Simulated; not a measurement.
**Relaxation of NbRu**

These are results of an electronic-structure code, DFT r2SCAN, scalar-relativistic, plane waves, PAW, not measurements. (500 eV cutoff, 14×14×12 k-mesh, Gaussian smearing of 0.10 eV, no spin polarisation)

What was changed: uniaxial strain along a, with b, c and atoms relaxed: -1.0 %.

Input:

```yaml
crystal:
  lattice:
    - [3.0175205021, 0.0, 0.0]
    - [0.0, 3.0556205085, 0.0]
    - [0.0, 0.0, 3.4052795125]
  atoms:
    - { symbol: Nb, position: [0.0, 0.0, 0.0] }
    - { symbol: Ru, position: [0.5, 0.5, 0.5] }
basis:
  ecutwfc: 500
kpoints:
  mp_grid: { grid: [14, 14, 12] }
hamiltonian:
  xc: r2scan
scf:
  occupations: { method: gaussian, width: 0.1 }
output:
  forces: true
  stress: true
  eigenvalues: true
relax:
  adjacent_minimum: "off"
  f_tol: 0.008
  max_steps: 40
  cell: { stress_tol: 0.05, fix: [a, angles] }
```

F is the free energy. Steps run on the plane waves of an earlier cell, but the last one, and at times one on the way, on a freshly chosen basis, so a repeated geometry can differ a little in energy. The held parts of the cell keep their stress, so P needn't end at zero.

Steps:

| step | F − F(1) (eV) | largest force component (eV/Å) | V (Å³/atom) | P (GPa) |
| --- | --- | --- | --- | --- |
| 1 | 0.0000 | 0.000 | 15.699 | 1.26 |
| 2 | 0.0003 | 0.000 | 15.784 | -0.10 |
| 3 | -0.0001 | 0.000 | 15.729 | 0.77 |
| 4 | -0.0001 | 0.000 | 15.729 | 0.77 |

Relaxed structure:

```cif
data_structure
_symmetry_space_group_name_H-M 'P 1'
_symmetry_Int_Tables_number 1
_cell_length_a 3.0175
_cell_length_b 3.0586
_cell_length_c 3.4085
_cell_angle_alpha 90.000
_cell_angle_beta 90.000
_cell_angle_gamma 90.000
_cell_volume 31.46
loop_
_atom_site_label
_atom_site_type_symbol
_atom_site_fract_x
_atom_site_fract_y
_atom_site_fract_z
_atom_site_occupancy
Nb1 Nb 0.00000 0.00000 0.00000 1
Ru1 Ru 0.50000 0.50000 0.50000 1
```

The structure is orthorhombic, space group Pmmm (No. 47). Conventional cell: a = 3.018 Å, b = 3.059 Å, c = 3.409 Å, α = 90.00°, β = 90.00°, γ = 90.00°. Nb (site symmetry mmm) has 8 Ru at 2.74 Å and 4 Nb at 3.02 to 3.06 Å as nearest neighbours. Ru (site symmetry mmm) has 8 Nb at 2.74 Å and 4 Ru at 3.02 to 3.06 Å as nearest neighbours.

The run converged. The run took of the order of 4 core-minutes.